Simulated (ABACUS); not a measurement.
**Ni3Sn under changes of volume**

One of the cells (13.365 Å³/atom); the others are scaled copies at fixed shape and fractional positions:

```xyz
4
Lattice="0.0000 2.9900 2.9900 2.9900 0.0000 2.9900 2.9900 2.9900 0.0000" Properties=species:S:1:pos:R:3 pbc="T T T"
Sn    0.0000    0.0000    0.0000
Ni    4.4850    4.4850    4.4850
Ni    1.4950    1.4950    1.4950
Ni    2.9900    2.9900    2.9900
```

* Program: ABACUS 3.10.1
* Functional: PBE
* Potentials or basis: PseudoDojo NC SR 0.4.1 PBE standard
* Cutoff: 1333 eV
* Density cutoff: 5333 eV
* Basis: plane waves
* k mesh: 8 × 8 × 8
* Occupations: fermi-dirac, width 0.05 eV
* Spin: collinear spin, ferromagnetic start
* Starting moments: [0.0, 1.0, 1.0, 1.0] μB

| volume (Å³/atom) | energy over the lowest point (meV/atom) | pressure (GPa) |
| --- | --- | --- |
| 12.564 | ? | ? |
| 12.831 | 3.58 | 4.0 |
| 13.098 | 0.00 | 0.4 |
| 13.365 | 2.02 | -2.7 |
| 13.633 | 8.99 | -5.5 |
| 13.900 | 20.36 | -8.0 |
| 14.167 | 35.62 | -10.2 |

Problem. What does the run at 12.564 Å³/atom give?

Solution. Energy over the lowest point 13.46 meV/atom; pressure 8.0 GPa.

Worked out: A Birch-Murnaghan fit of order 3 (a polynomial in V^(-2/3)) to the other rows has its minimum at 13.13 Å³/atom with B0 = V·E''(V) = 162 GPa and B' = 4.9. It gives 13.43 meV/atom at 12.564 Å³/atom, against the run's 13.46, and -dE/dV = 8.0 GPa, against 8.0.

Energies are extrapolated to zero smearing.

Timing: 7 timed runs behind this (PBE equation of state; inputs of 4 atoms) needed 54 to 67 s of wall time each (median 64 s), on 4 MPI ranks of AMD EPYC 9R14 (Zen 4). Launch command: `OMP_NUM_THREADS=1 mpirun -np 4 abacus > log`. The hosts were shared with other jobs, which can slow a run.
